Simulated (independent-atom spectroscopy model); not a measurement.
Neutron scattering length density of P₂Pd₃S₈

Material: P₂Pd₃S₈, density 3.615 g/cm³ (from a cell in the Crystallography Open Database). Computed from tabulated neutron scattering lengths and cross sections; absorption goes as the wavelength, and magnetic scattering is left out.

Wavelength 1.54 Å.

| Quantity | Value |
| --- | --- |
| Scattering length density | 1.73 × 10⁻⁶ Å⁻² |
| Critical q | 0.00933 Å⁻¹ |
| Absorption coefficient | 0.0739 cm⁻¹ |
| Incoherent coefficient | 0.00118 cm⁻¹ |
| N × coherent cross section (no crystal structure) | 0.0954 cm⁻¹ |
| 1/e length, absorption and incoherent | 133 mm |
| X-ray scattering length density at Cu Kα (rₑNΣf₁, Henke) | 28.8 × 10⁻⁶ Å⁻² |
